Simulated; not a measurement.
Density of states of a BaAs₂Rh₂ cell (a random packing of atoms, relaxed), per eV and atom, broadened by Gaussian smearing of width 0.1 eV and averaged over bins of 0.4 eV, from 8 eV under the Fermi level at most up to where the solved bands end.

Method: DFT PBE, scalar-relativistic, plane waves, PAW.

Plane waves to 420 eV, a k mesh through Γ of 4×5×5 on the computed 15-atom cell and Gaussian smearing (0.10 eV); no spin polarisation.

```xyz
15
Lattice="6.5026 0.0686 -0.0800 0.0599 7.1208 0.1662 -0.0821 0.1529 7.4503" Properties=species:S:1:pos:R:3 pbc="T T T"
Ba    4.3497    2.8869    1.7249
Ba    5.9989    1.3580    4.9644
Ba    0.7270    4.6617    6.9247
As    3.9148    5.9823    7.4118
As    2.9160    1.8777    6.3211
As    2.2006    4.8397    3.6719
As    5.8915    0.2499    0.5617
As    2.0049    0.6416    2.6757
As    5.1474    5.4012    4.3003
Rh    3.9234    6.2026    2.4271
Rh    1.9206    0.1840    0.3261
Rh    0.2959    6.0921    2.7667
Rh    3.7338    4.0764    5.8846
Rh    3.0290    6.8775    5.1458
Rh    2.3095    2.4980    4.0694
```

| E − E_F (eV) | total | Rh 4d | As 4p | Rh 5s | As 4s |
| --- | --- | --- | --- | --- | --- |
| -6.15 | 0.144 | 0.045 | 0.076 | 0.018 | 0.002 |
| -5.75 | 0.387 | 0.128 | 0.203 | 0.040 | 0.008 |
| -5.35 | 0.420 | 0.152 | 0.218 | 0.029 | 0.009 |
| -4.95 | 0.596 | 0.238 | 0.301 | 0.028 | 0.010 |
| -4.55 | 0.757 | 0.328 | 0.365 | 0.023 | 0.008 |
| -4.15 | 1.017 | 0.497 | 0.451 | 0.021 | 0.010 |
| -3.75 | 0.822 | 0.432 | 0.332 | 0.017 | 0.007 |
| -3.35 | 0.940 | 0.565 | 0.305 | 0.017 | 0.010 |
| -2.95 | 1.004 | 0.690 | 0.244 | 0.016 | 0.011 |
| -2.55 | 0.840 | 0.662 | 0.116 | 0.016 | 0.007 |
| -2.15 | 1.327 | 1.108 | 0.108 | 0.040 | 0.010 |
| -1.75 | 1.686 | 1.426 | 0.121 | 0.058 | 0.011 |
| -1.35 | 1.175 | 0.936 | 0.140 | 0.031 | 0.013 |
| -0.95 | 0.861 | 0.556 | 0.207 | 0.021 | 0.015 |
| -0.55 | 0.620 | 0.336 | 0.185 | 0.017 | 0.015 |
| -0.15 | 0.453 | 0.219 | 0.149 | 0.014 | 0.014 |
| 0.25 | 0.391 | 0.166 | 0.140 | 0.010 | 0.013 |
| 0.65 | 0.572 | 0.226 | 0.200 | 0.017 | 0.023 |

The columns after the total are the largest Löwdin projections on the valence shells of the potentials, so they needn't add up, and the weight of a shell that a potential lacks goes to other orbitals. The cell has no gap on the mesh.

Spin-orbit coupling is left out, which matters for the bands of heavy elements.

Cost: 2 runs of about 26 core-minutes in all (earlier runs that led there not counted), on Arm Neoverse V1 (shared hosts).